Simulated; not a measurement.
# PIr2 under changes of volume

One of the cells (14.131 Å³/atom); the others are scaled copies at fixed shape and fractional positions:

```
Ir P
1.0
     0.00000    2.76750    2.76750
     2.76750    0.00000    2.76750
     2.76750    2.76750    0.00000
Ir P
2 1
Direct
  0.75000 0.75000 0.75000
  0.25000 0.25000 0.25000
  0.00000 0.00000 0.00000
```

| Property | Result |
| --- | --- |
| Program | unnamed code |
| Functional | PBEsol |
| Potentials or basis | built-in PAW |
| Cutoff | 420 eV (not typed: the program's choice for these potentials) |
| k mesh | 8 × 8 × 8 |
| Occupations | fermi-dirac, width 0.05 eV |
| Spin | no spin polarisation |

| volume (Å³/atom) | energy over the lowest point (meV/atom) | pressure (GPa) |
| --- | --- | --- |
| 13.283 | 52.64 | 21.5 |
| 13.566 | ? | ? |
| 13.848 | 4.99 | 6.1 |
| 14.131 | 0.00 | -0.3 |
| 14.414 | 5.71 | -6.0 |
| 14.696 | 20.94 | -11.1 |
| 14.979 | 44.60 | -15.6 |

Task: What does the run at 13.566 Å³/atom give?

Result: Energy over the lowest point 22.04 meV/atom; pressure 13.4 GPa.

Worked out: A Birch-Murnaghan fit of order 3 (a polynomial in V^(-2/3)) to the other rows has its minimum at 14.12 Å³/atom with B0 = V·E''(V) = 305 GPa and B' = 4.9. It gives 21.99 meV/atom at 13.566 Å³/atom, against the run's 22.04, and -dE/dV = 13.3 GPa, against 13.4.

Energies are extrapolated to zero smearing.

Caveats: the PAW data sets come from PBE, with cores solved anew for the run's functional, which leaves a small shift of forces and pressure.

Run times: 7 timed runs behind this (PBEsol single point; inputs of 3 atoms) took 0.79 to 1.3 s of wall time each (median 0.84 s), on 2 threads of Arm Neoverse V2. Launch command: `dft run input.yaml --threads 2 --pin off --max-ram 5632MiB --backend cpu --events-out ev --progress --plain --runs-dir out`. The hosts were shared, so the times are rough. The program was a development build.
